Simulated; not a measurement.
## TaNO: Electric field gradients

The cell is an entry of the Crystallography Open Database (COD), ions relaxed with PBE at fixed cell.

Space group C2/m (No. 12); a = 12.9862, b = 3.8909, c = 6.7254 Å, β = 107.41°.

```csv
site,Wyckoff,site symmetry,x,y,z
Ta1,4i,m,0.6028,0.0000,0.2076
Ta3,4i,m,0.3103,0.0000,0.1948
N5,4i,m,0.7595,0.0000,0.1482
N7,4i,m,0.4455,0.0000,0.1368
O9,4i,m,0.1338,0.0000,0.2110
O11,4i,m,0.3597,0.0000,0.4933
```

One atom of each set is listed; the run and its k-mesh use a cell of 12 atoms with edges of 6.78, 6.78, 6.73 Å.

Level of theory: DFT, PBE, plane waves and PAW (field gradients read without the response of the frozen cores, which leaves them typically 4 to 6 % off), scalar-relativistic, 420 eV cutoff, Γ-centred 7×7×4 k-points, Fermi–Dirac smearing 0.02 eV.

Conventions: |V_zz| ≥ |V_yy| ≥ |V_xx|, η = (V_xx − V_yy)/V_zz, C_Q = eQV_zz/h.

Ta-181: I = 7/2, Q = 3170 mb; ¹⁴N: I = 1, Q = 20.44 mb; O-17: I = 5/2, Q = -25.58 mb. Quadrupole moments are those of Pyykkö's year-2017 table.

```tsv
site	atoms	first shell	V_zz (10²¹ V/m²)	η	C_Q (MHz)
Ta1	2	3 O at 1.92–1.99 Å, 3 N at 1.95–2.21 Å	-4.50	0.71	-345
Ta3	2	4 N at 1.91–2.21 Å, 2 O at 1.92–2.33 Å	13.41	0.26	1028
N5	2	4 Ta at 2.05–2.21 Å	-0.57	0.23	-0.280
N7	2	3 Ta at 1.91–2.21 Å	-1.88	0.82	-0.929
O9	2	3 Ta at 1.99–2.33 Å	-2.85	0.86	1.77
O11	2	2 Ta at 1.92 Å, angle 175°	1.35	0.54	-0.834
```

At O11 V_zz points along the line of its two bonds (within 4°).

At this cell the principal stresses reach 5 GPa in size with PBE, which can matter for small gradients. Without spin–orbit coupling the gradients at and beside Ta can be off by some per cent, at some sites by more.

The relaxation (4 steps) took 79 s of wall time (79 s of CPU time) and 0.83 GiB at its peak, on 1 thread of Intel Xeon Platinum 8488C (Sapphire Rapids) (x86_64; 16 cores open to the job, memory cap 3.0 GiB, no GPU), a shared host with a load of 0.4 a core.
